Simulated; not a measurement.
# ZrS: properties at the relaxed cell

The task here is to estimate one member of a computed series from the others.

The COD entry's cell or inner coordinates are ideal or old and differ from later refinements, so a difference from it is no clean test against experiment.

Method: DFT PBEsol, scalar-relativistic, plane waves, PAW.

1 further run of the same task is left out (set aside as unsound or not needed).

### The structure to begin with

It takes space group Fm-3m (No. 225, cubic). Conventional cell: a = 5.166 Å, b = 5.166 Å, c = 5.166 Å, α = 90.00°, β = 90.00°, γ = 90.00°. Zr (site symmetry m-3m) has 6 S at 2.58 Å as nearest neighbours. S (site symmetry m-3m) has 6 Zr at 2.58 Å as nearest neighbours.

As a file:

```cif
data_structure
_symmetry_space_group_name_H-M 'Fm-3m'
_symmetry_Int_Tables_number 225
_cell_length_a 5.1662
_cell_length_b 5.1662
_cell_length_c 5.1662
_cell_angle_alpha 90.000
_cell_angle_beta 90.000
_cell_angle_gamma 90.000
_cell_volume 137.88
loop_
_atom_site_label
_atom_site_type_symbol
_atom_site_symmetry_multiplicity
_atom_site_Wyckoff_symbol
_atom_site_fract_x
_atom_site_fract_y
_atom_site_fract_z
_atom_site_occupancy
Zr1 Zr 4 a 0.00000 0.00000 0.00000 1
S1 S 4 b 0.50000 0.00000 0.00000 1
```

This cell was relaxed beforehand with the same method: volume 17.23 Å³/atom, gap on the mesh none (metal).

Set-up of the first run:

File input.yaml:

```yaml
crystal:
  lattice:
    - [0.0, 2.5830753503, 2.5830753503]
    - [2.5830753503, 0.0, 2.5830753503]
    - [2.5830753503, 2.5830753503, 0.0]
  atoms:
    - { symbol: Zr, position: [0.0, 0.0, 0.0] }
    - { symbol: S, position: [0.5, 0.5, 0.5] }
basis:
  ecutwfc: 420
kpoints:
  mp_grid: { grid: [14, 14, 14] }
  band_path:
    path:
      - [[0.0, 0.0, 0.0], [0.5, 0.0, 0.5], [0.625, 0.25, 0.625]]
      - [[0.375, 0.375, 0.75], [0.0, 0.0, 0.0], [0.5, 0.5, 0.5], [0.5, 0.25, 0.75], [0.5, 0.0, 0.5]]
    npoints: 14
hamiltonian:
  xc: pbesol
scf:
  occupations: { method: gaussian, width: 0.1 }
  n_extra_bands: 6
output:
  forces: true
  stress: true
  eigenvalues: true
  populations: true
  dos: { projected: true, de: 0.02, nscf_kmesh: { grid: [21, 21, 21] } }
  bader: true
```

Command:

```console
$ dft run input.yaml --threads 1 --pin off --max-ram 2560MiB --backend cpu --events-out ev --progress --plain --runs-dir out
```

Among the steps run: Static run: bands, density of states and charges; Point at V/V0 = 0.97; The cell scaled to 1.03 of its volume; The cell scaled to 0.94 of its volume; Point at V/V0 = 1.06.

One of the session's tables, all rows but one given; the rest of the session is left out.

It belongs to the step «Energy against volume». 

```
volume (Å³/atom)  energy above the lowest point (meV/atom)  pressure (GPa)
          16.201                                      31.9           10.50
          16.718                                       7.5            4.82
          17.235                                       0.0           -0.01
          17.752                                         ?               ?
          18.269                                      26.0           -7.59
```

**Question.** Estimate the row for volume (Å³/atom) = 17.752.

Worked estimate for «energy above the lowest point (meV/atom)». A straight line through the neighbours (17.235, 0.0) and (18.269, 26.0) gives 0.0 + (26.0 − 0.0) × (17.752 − 17.235) / (18.269 − 17.235) = 13.0; a parabola fitted to 3 rows on both sides gives 6.2.

**Answer.** energy above the lowest point (meV/atom): 6.9; pressure (GPa): -4.11. In «energy above the lowest point (meV/atom)» the line misses by +6.1 and the parabola by -0.7.

Wall times with 2 atoms in the input, where recorded: PBEsol single point (5 runs), 4.7 to 29 s each on one thread of Intel Xeon Platinum 8259CL (Skylake/Cascade Lake); PBEsol cell relaxation, 8.6 s on one thread of Intel Xeon 6975P-C (Granite Rapids). The times give a sense of scale, and aren't a controlled comparison. The hosts were shared, and the program was a development build.
